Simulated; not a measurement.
**H3ClO: a single-point run**

Aim: a sound single-point run of H3ClO. The structure is shown as the input types it.

Method: density functional or hybrid calculation with the settings of its input, plane waves (as first typed).

## (1) Starting point

The structure is trigonal, space group R3m (No. 160). The conventional cell has a = 4.827 Å, b = 4.827 Å, c = 8.074 Å, α = 90.00°, β = 90.00°, γ = 120.00°. H (site symmetry m) is surrounded by 1 O at 1.01 Å. Around Cl (site symmetry 3m) lie 3 H at 1.93 Å. O (site symmetry 3m) is surrounded by 3 H at 1.01 Å.

Coordinates:

```
H Cl O
1.0
     2.41341    1.39338    2.69120
    -2.41341    1.39338    2.69120
     0.00000   -2.78677    2.69120
H Cl O
3 1 1
Direct
  0.64397 0.30004 0.30004
  0.30004 0.64397 0.30004
  0.30004 0.30004 0.64397
  0.00412 0.00412 0.00412
  0.45582 0.45582 0.45582
```

## (2) The calculation

input.yaml

```yaml
crystal:
  lattice:
    - [2.4134113893, 1.3933837153, 2.6911972733]
    - [-2.4134113893, 1.3933837153, 2.6911972733]
    - [0.0, -2.7867674306, 2.6911972733]
  atoms:
    - { symbol: H, position: [0.6439717379, 0.3000413315, 0.3000413315] }
    - { symbol: H, position: [0.3000413315, 0.6439717379, 0.3000413315] }
    - { symbol: H, position: [0.3000413315, 0.3000413315, 0.6439717379] }
    - { symbol: Cl, position: [0.004124801, 0.004124801, 0.004124801] }
    - { symbol: O, position: [0.4558217981, 0.4558217981, 0.4558217981] }
kpoints:
  mp_grid: { grid: [6, 6, 6] }
hamiltonian:
  xc: pbesol
scf:
  occupations: { method: fixed }
  n_extra_bands: 5
  max_iter: 86
output:
  forces: true
  stress: true
  eigenvalues: true
basis:
  ecutrho_ratio: 1
```

On the command line:

```
> dft run input.yaml --threads 4 --pin off --max-ram 4608MiB --backend cpu --events-out ev --progress --plain --runs-dir out
```

Q: Will this input give a usable result? If not, why, and what should change?

This run ends as converged, with warnings (cutoff below recommended). Its log warns: «basis.ecutrho_ratio = 1 (ecutrho = 420 eV) is below the records' recommended 1680 eV»

In the input, basis.ecutrho_ratio is 1. The density cutoff must be at least four times the energy cutoff of the waves.

To check: delete basis.ecutrho_ratio (the default then holds).

Of two timed runs behind this (inputs of 5 atoms), the shorter took 1.1 s of wall time and the longer 1.9 s, on 4 threads of Arm Neoverse N1. For example: PBEsol single point, 1.9 s. The hosts were shared with other jobs. The program was a development build.
